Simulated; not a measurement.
Crystal: Te2W.

```
CELL_PARAMETERS angstrom
3.49600 0.00000 0.00000
0.00000 6.28200 0.00000
0.00000 0.00000 14.07000
ATOMIC_POSITIONS crystal
W 0.00000 0.90050 0.50000
W 0.50000 0.09950 0.00000
W 0.50000 0.54140 0.51490
W 0.00000 0.45860 0.01490
Te 0.50000 0.80020 0.36000
Te 0.00000 0.19980 0.86000
Te 0.00000 0.85170 0.11070
Te 0.50000 0.14830 0.61070
Te 0.50000 0.35590 0.15510
Te 0.00000 0.64410 0.65510
Te 0.00000 0.29410 0.40350
Te 0.50000 0.70590 0.90350
```

| Quantity | Value |
| --- | --- |
| Program | unnamed code |
| Task | relaxation of cell and atoms |
| Functional | RPBE |
| Potentials or basis | built-in PAW |
| Cutoff | 420 eV (not typed: the program's choice for these potentials) |
| k mesh | 8 × 5 × 2 |
| Occupations | fermi-dirac, width 0.05 eV |
| Spin | no spin polarisation |

At the start: volume 25.75 Å³/atom.

Task: How do energy, volume and symmetry change on relaxing?

Result: It ends after 22 steps and the volume is 35.96 Å³/atom (+39.7 %); space group Pmn2_1 (No. 31, to 0.05 Å).

Step by step:
```tsv
step	energy change (eV)	largest force (eV/Å)	volume (Å³)
1	0.0000	0.3186	309.00
2	-0.1060	0.7343	350.29
3	-0.4425	0.0529	347.92
4	-0.5348	0.0526	359.91
5	-0.5464	0.1008	372.98
6	-0.5543	0.0062	369.45
7	-0.5545	0.0025	369.48
8	-0.5549	0.0152	369.52
9	-0.5552	0.0140	369.50
10	-0.5553	0.0084	369.40
11	-0.6006	0.0083	369.40
12	-0.6241	0.0682	378.14
13	-0.6482	0.1735	390.60
14	-0.6660	0.0153	408.24
15	-0.6660	0.0026	411.38
16	-0.6659	0.0057	411.70
17	-0.6770	0.0057	411.70
18	-0.6785	0.0426	418.34
19	-0.6778	0.0529	428.21
20	-0.6784	0.0167	430.41
21	-0.6785	0.0106	431.52
22	-0.6815	0.0106	431.52
```

Final structure:
```
CELL_PARAMETERS angstrom
3.53301 0.00000 0.00000
0.00000 6.37266 0.00000
0.00000 0.00000 19.16633
ATOMIC_POSITIONS crystal
W 0.00000 0.88472 0.50205
W 0.50000 0.11528 0.00205
W 0.50000 0.52876 0.51268
W 0.00000 0.47124 0.01268
Te 0.50000 0.78770 0.39805
Te 0.00000 0.21230 0.89805
Te 0.00000 0.86603 0.08433
Te 0.50000 0.13397 0.58433
Te 0.50000 0.37421 0.11668
Te 0.00000 0.62579 0.61668
Te 0.00000 0.27953 0.43040
Te 0.50000 0.72047 0.93040
```

Caveat: the volume moved by over 15 %; the plane-wave basis is chosen anew once the cell has moved, so the energies of steps on either side of that aren't comparable; this functional lacks dispersion, which binds the layers, so the pressure and a relaxed spacing across them are unreliable, and here the layers came unbound; the volume moved by +40 % from the deposited cell, more than functionals usually miss; the PAW data sets come from PBE, with cores solved anew for the run's functional, which leaves a small shift of forces and pressure.

Run time: the RPBE cell relaxation behind this (12 atoms in its input) took 13 min (wall time) on 4 threads of Intel Xeon Platinum 8259CL (Skylake/Cascade Lake), with a peak memory of 2 GiB. The command was `dft run input.yaml --threads 4 --pin off --max-ram 11264MiB --backend cpu --events-out ev --progress --plain --runs-dir out`. The host was shared, so the time is rough. The program was a development build.
